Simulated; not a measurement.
# YNiC2 (Amm2): further runs, part 2 of 2

The steps go on from the part before.

## (3) Single point, PBE, collinear spin, ferromagnetic start

Contents of input.yaml:

```yaml
crystal:
  lattice:
    - [3.61051776, 0.0, 0.0]
    - [0.0, 2.24279581, 2.99123466]
    - [0.0, -2.24279581, 2.99123466]
  atoms:
    - { symbol: "Y", position: [0.0, 0.00313647, 0.00313647] }
    - { symbol: Ni, position: [0.5, 0.61343209, 0.61343209], spin: 1.0 }
    - { symbol: C, position: [0.5, 0.15059106, 0.45584038] }
    - { symbol: C, position: [0.5, 0.45584038, 0.15059106] }
hamiltonian:
  xc: pbe
  pseudopotentials: { kind: paw }
magnetization:
  spin_polarized: true
kpoints:
  mp_grid: { grid: [7, 8, 8] }
scf:
  occupations: { method: gaussian, width: 0.029 }
output:
  forces: true
  stress: true
  eigenvalues: true
```

Potentials or basis: built-in PAW.

Run with:

```sh
> dft run input.yaml --threads 2 --pin off --max-ram 5632MiB --backend cpu --events-out ev --progress --plain --runs-dir out
```

The log of the run:

```text
Warning: RAYON_NUM_THREADS=2 ignored (pool sized by the plan → 2); use --threads N
Engine: dft, x86_64-unknown-linux-gnu
Pseudopotentials: kind: paw
Pseudopotential: Y, paw, valence charge 11, recommended cutoff 420 eV (normal), Y.paw
Pseudopotential: Ni, paw, valence charge 18, recommended cutoff 420 eV (normal), Ni.paw
Pseudopotential: C, paw, valence charge 4, recommended cutoff 420 eV (normal), C.paw
Functional definition: PBE
  parameter kappa = 0.804
  parameter beta = 0.06672455060314922
  exchange = pbe_x(kappa = kappa, mu = beta*pi^2/3)
  correlation = pbe_c(beta = beta)
Crystal: 4 atoms, lattice volume = 48.444 Å³
Basis set: ecut = 420 eV, 955 PW (Γ), exchange–correlation on 50×50×50 points (8 copies of the dense FFT grid, shifted against one another)
Bands: 23, of which v1, the nominal top of the filled ones, is band 19 counted from 1 (18 counted from 0)
Symmetry: 4 space group operations
Space group: Amm2 (ITA 38), of the structure as read, at distance tolerance 3.6e-5 Å
Magnetic group: BNS 38.187 (UNI 285), of the structure as read, at distance tolerance 3.6e-5 Å
k-points: 84 of 448 (time reversal used)
Non-local potential: Y, projectors of the file, l = 0: 3, l = 1: 2, l = 2: 2, l = 3: 1
Non-local potential: Ni, projectors of the file, l = 0: 3, l = 1: 2, l = 2: 3, l = 3: 1
Non-local potential: C, projectors of the file, l = 0: 2, l = 1: 2, l = 2: 1
PAW form: soft (Blöchl's): semilocal exchange-correlation on the pseudo side does not see the compensation charge
PAW one-centre angular grid: Y, 590 points (default); XC on 64 Gauss nodes
PAW one-centre angular grid: Ni, 590 points (default); XC on 64 Gauss nodes
PAW one-centre angular grid: C, 110 points (default); XC on 64 Gauss nodes
Initial density: superposition of atomic densities (chi_scale 0.1, normalization cell, long waves kept (reshape's long-wave potential 0.00 eV rms))
Starting moments: Σ|m| = 1 μB on 1 of 4 sites
Initial wavefunctions: pseudopotential atomic-orbital guess
Functional: x = pbe(κ = 0.804, μ = 0.2195149727645171), c = pbe(β = 0.06672455060314922)
SCF iter   1: F=—  HF=-10193.074637 eV  |F-HF|=—  |Δ(HF+E_count)|=         —  Δρ=1.28e-1 (↑1.28e-1 ↓4.12e-2)  dr2=9.23e0  dr2_m=1.34e0  M=0.102 μB ∫|m|=0.228 μB  β_m=0.30  ethr=3.10e-3  ⟨swp⟩=5.4  Hψ=14679  notcnv=0
Mixer restart at iter 1: flushing history
preconditioner: auto → Kerker (q_TF=auto, 2.608 Å⁻¹)  [metal: Δε(μ)=0.038 eV  Ē_g=11.918 eV  σ=0.029 eV  W_gap=0.48  n_scr=16 (ndim 8)  ℏωp=27.7 eV  f_vac=0.000  D(μ)=1.21/eV (n_scr^D=8)]
spin=Collinear: Kerker preconditioning applied to the charge; magnetization (m = ρ↑ − ρ↓) channel mixes plain (no charge-response kernel on spin).
SCF iter   2: F=—  HF=-10190.115337 eV  |F-HF|=—  |Δ(HF+E_count)|=    2.96e0  Δρ=6.71e-2 (↑3.50e-2 ↓6.71e-2)  dr2=1.12e0  dr2_m=8.43e-1  M=0.070 μB ∫|m|=0.136 μB  β_m=0.32  ethr=3.10e-3  ⟨swp⟩=2.8  Hψ=9333  notcnv=0  defer=81
preconditioner: auto → none  [insulator: Δε(μ)=0.038 eV  Ē_g=11.807 eV  σ=0.029 eV  W_gap=0.64  n_scr=16 (ndim 8)  ℏωp=27.7 eV  f_vac=0.000  D(μ)=0.93/eV (n_scr^D=6)  ε∞_Penn≈6.5]
SCF iter   3: F=—  HF=-10190.754309 eV  |F-HF|=—  |Δ(HF+E_count)|=   6.39e-1  Δρ=3.71e-2 (↑3.71e-2 ↓3.18e-2)  dr2=1.90e-1  dr2_m=4.44e-1  M=0.058 μB ∫|m|=0.114 μB  β_m=0.46  ethr=3.04e-3  ⟨swp⟩=2.1  Hψ=7268  notcnv=0  defer=83
SCF iter   4: F=—  HF=-10191.382412 eV  |F-HF|=—  |Δ(HF+E_count)|=   6.28e-1  Δρ=2.48e-2 (↑9.54e-3 ↓2.48e-2)  dr2=3.00e-1  dr2_m=9.33e-2  M=0.021 μB ∫|m|=0.053 μB  β_m=0.45  ethr=5.14e-4  ⟨swp⟩=2.7  Hψ=6710  notcnv=0  defer=83
SCF iter   5: F=—  HF=-10191.620623 eV  |F-HF|=—  |Δ(HF+E_count)|=   2.38e-1  Δρ=1.02e-2 (↑2.80e-3 ↓1.02e-2)  dr2=6.16e-2  dr2_m=6.59e-3  M=0.006 μB ∫|m|=0.022 μB  β_m=0.60  ethr=5.14e-4  ⟨swp⟩=2.8  Hψ=7179  notcnv=0  defer=85
SCF iter   6: F=—  HF=-10191.661481 eV  |F-HF|=—  |Δ(HF+E_count)|=   4.09e-2  Δρ=1.93e-3 (↑5.99e-4 ↓1.93e-3)  dr2=2.55e-3  dr2_m=2.50e-4  M=0.001 μB ∫|m|=0.007 μB  β_m=0.64  ethr=1.67e-4  ⟨swp⟩=2.4  Hψ=6262  notcnv=0  defer=85
SCF iter   7: F=—  HF=-10191.661867 eV  |F-HF|=—  |Δ(HF+E_count)|=   3.86e-4  Δρ=9.03e-4 (↑9.03e-4 ↓6.40e-4)  dr2=7.82e-4  dr2_m=8.94e-6  M=0.000 μB ∫|m|=0.003 μB  β_m=0.76  ethr=6.88e-6  ⟨swp⟩=2.1  Hψ=6595  notcnv=0  defer=85
SCF iter   8: F=—  HF=-10191.661912 eV  |F-HF|=—  |Δ(HF+E_count)|=   4.47e-5  Δρ=3.14e-4 (↑3.14e-4 ↓2.11e-4)  dr2=9.05e-5  dr2_m=1.51e-6  M=0.000 μB ∫|m|=0.001 μB  β_m=0.78  ethr=2.11e-6  ⟨swp⟩=2.0  Hψ=4674  notcnv=0  defer=85
SCF iter   9: F=—  HF=-10191.661972 eV  |F-HF|=—  |Δ(HF+E_count)|=   6.04e-5  Δρ=2.90e-5 (↑2.90e-5 ↓2.29e-5)  dr2=8.02e-7  dr2_m=7.75e-8  M=0.000 μB ∫|m|=0.000 μB  β_m=0.77  ethr=2.44e-7  ⟨swp⟩=2.0  Hψ=4926  notcnv=0  defer=84
SCF iter  10: F=—  HF=-10191.661973 eV  |F-HF|=—  |Δ(HF+E_count)|=   4.72e-7  Δρ=2.25e-5 (↑2.25e-5 ↓1.58e-5)  dr2=5.69e-7  dr2_m=1.10e-8  M=0.000 μB ∫|m|=0.000 μB  β_m=0.76  ethr=2.17e-9  ⟨swp⟩=2.1  Hψ=6462  notcnv=0  defer=84
SCF iter  11: F=—  HF=-10191.661973 eV  |F-HF|=—  |Δ(HF+E_count)|=   1.50e-7  Δρ=8.55e-6 (↑8.55e-6 ↓5.71e-6)  dr2=8.04e-8  dr2_m=1.71e-9  M=0.000 μB ∫|m|=0.000 μB  β_m=0.83  ethr=1.54e-9  ⟨swp⟩=2.1  Hψ=4668  notcnv=0  defer=84
SCF iter  12: F=—  HF=-10191.661973 eV  |F-HF|=—  |Δ(HF+E_count)|=   2.11e-8  Δρ=7.72e-7 (↑5.44e-7 ↓7.72e-7)  dr2=6.51e-10  dr2_m=3.58e-11  M=0.000 μB ∫|m|=0.000 μB  β_m=0.71  ethr=2.17e-10  ⟨swp⟩=2.0  Hψ=5239  notcnv=0  defer=84
SCF iter  13: F=-10191.661973 eV  HF=-10191.661973 eV  |F-HF|=5.26e-9  |Δ(HF+E_count)|=  7.95e-10  Δρ=1.96e-6 (↑1.96e-6 ↓1.89e-6)  dr2=5.68e-9  dr2_m=6.08e-12  M=0.000 μB ∫|m|=0.000 μB  ethr=1.76e-12  ⟨swp⟩=4.0  Hψ=13316  notcnv=0
SCF 1 converged in 13 iterations: F = -10191.661973 eV  dr2 = 5.68e-9
WARN: the starting moments were not kept: the SCF closed with an absolute magnetisation of 5.0e-6 μB, where they sum to 1 μB in size (1 site). That is at most 0.1 of that sum. Measured as dr2_m measures the in/out step, that magnetisation stands 8.5e-12 eV from none, at or under the dr2_threshold of 1.0e-7 eV: it is no larger than a step whose dr2_m would equal this threshold. The system may hold no moment; this SCF shows only that its start led to no more than that. To try another start: raise the starting moments (crystal.atoms[].spin, magnetization.per_species, magnetization.initial_magnetization, or on a non-collinear deck that types none of these the spinor_matrix: blocks that start its atoms; where the total moment is fixed, keep their sum and leave initial_magnetization as it is; typed ones take the place of any that the run laid by itself, positive ones on a crystal's lanthanoids without a Hubbard term where scf.initial_density.shell_occupations: [] is typed) or, if the notice of its spin-set hold's release reads "site moments contracting" or "site moments show no strong build", lengthen the hold (scf.mixing.spin_hold: { on: { confirm: 4 } }). Each may lead to a state that holds a moment. A second SCF, from the converged charge density, with the starting moments and any scf.initial_density.shell_occupations laid on it anew, would have followed, and was not run: the deck does not ask for one (magnetization.retry_lost_moments is false, the default). To let it run, set magnetization.retry_lost_moments: true and run the deck again, where that key's refused combinations let it; where memory then withholds it, that run's warning says so.
SCF converged after 13 iterations
Magnetization: 0.0000 μB (18.5000 up, 18.5000 down)
Absolute magnetization: 0.0000 μB (∫|ρ↑−ρ↓|, with the PAW one-centre terms)
Spin contamination: 0.0000 ħ² per cell (⟨S²⟩ above its minimum at these occupations)
Per-site moments (μB) at R_I (Å): [(5.648525266642324e-7, 1.0875028484434182), (1.4503818678463986e-6, 0.7952816982333033), (3.490949499639222e-8, 0.564804814118613), (3.490949496598474e-8, 0.564804814118613)]
Free energy (F): -10191.661973 eV
Harris-Foulkes:  -10191.661973 eV  (|F-HF|=5.26e-9)
Internal energy: -10191.661335 eV  (E = F + TS)
E sigma→0 (E₀):  -10191.661654 eV
Entropy (-TS):   -0.000638 eV (-0.160 meV/atom)
Fermi energy:    14.041321 eV
--- Per-component energies (eV) ---
  E_band       = -405.865206
  E_kinetic    = 768.317277
  E_local      = -5243.788840  (includes V_loc(G=0)·N_el)
  E_nonlocal   = 735.794300
  E_hartree    = 2175.695991
  E_xc         = -356.891598
  E_vxc        = -431.122677  (∫ρ·V_xc dr)
  E_paw        = -4650.413554  (= ΣΔE_a)
  E_vpaw       = -586.464357  (= ΣTr[D̂ρ^β])
  E_aug_tail   = 0.000530  (compensation charges beyond the density's cutoff)
  E_ewald      = -3620.375441
  E_smearing   = -0.000638  (= −TS)
  E_closure    = 0.000000  (closes the sum)
  Σ components = -10191.661973   (vs F -10191.661973, Δ=0.00e0)
--- Forces (eV/Å), atoms counted from 1 ---
  atom   1  Y      0.00000000     0.00000000     0.00333595
  atom   2  Ni     0.00000000     0.00000000     0.03595366
  atom   3  C      0.00000000    -0.06016543    -0.01963828
  atom   4  C     -0.00000000     0.06016543    -0.01963828
  max |Σ_I F_I| component: 1.30e-5 eV/Å
--- Stress (GPa, compression-positive) ---
        0.349946       0.000000       0.000000
        0.000000       3.522841       0.000000
        0.000000       0.000000       2.356092
  P = ⅓ Tr σ = 2.0763 GPa (20.763 kbar)
--- Band table (eV; the first three rows and the last of 168) ---
  k-point 0 ↑: bands = ["-90.0149", "-50.5955", "-50.5447", "-50.1024", "-28.5738", "-8.6040", "-8.5304", "-8.4950", "-1.9188", "5.5844", "7.2002", "8.6719", "9.9329", "10.4901", "11.3286", "11.6547", "11.9636", "12.7863", "14.4487", "14.4491", "15.8624", "17.5463", "17.6751"]
  k-point 1 ↑: bands = ["-90.0149", "-50.5955", "-50.5448", "-50.1023", "-28.5714", "-8.5990", "-8.5664", "-8.5070", "-1.8281", "5.3851", "7.3019", "8.8492", "9.7876", "10.5778", "11.3682", "11.6036", "11.6593", "12.6190", "14.3402", "14.9678", "15.8318", "17.4995", "17.5478"]
  k-point 2 ↑: bands = ["-90.0149", "-50.5956", "-50.5449", "-50.1023", "-28.5656", "-8.6771", "-8.5871", "-8.5090", "-1.6037", "4.9673", "7.5620", "9.1579", "9.4697", "10.7587", "10.9235", "11.4342", "11.7043", "12.4265", "14.2926", "15.6774", "15.6871", "17.4639", "17.7157"]
  k-point 83 ↓: bands = ["-90.0148", "-50.5958", "-50.5453", "-50.1031", "-28.5217", "-8.8929", "-8.7326", "-8.6292", "-1.1803", "5.7200", "6.5798", "8.3201", "8.7158", "10.2686", "10.8549", "11.7585", "12.0049", "12.5251", "13.4737", "15.8579", "18.1146", "19.1393", "19.1429"]
```

Wall time 12 s (2 threads of Intel Xeon 6975P-C (Granite Rapids), shared host); peak memory 0.54 GiB.

What came out:

```yaml
Free_energy: -10191.6620 eV
Pressure: 2.1 GPa
Largest_force: 0.063 eV/Å
Band_gap_on_the_k_mesh: none (metal or under the smearing width)
Net_moment: 0.00 μB per cell
Absolute_moment: 0.00 μB per cell
```

Forces in eV/Å, atoms in the order of the input:
```
Y    0.000  0.000  0.003
Ni   0.000  0.000  0.036
C    0.000 -0.060 -0.020
C    0.000  0.060 -0.020
```

Caveat: the starting moments weren't kept.
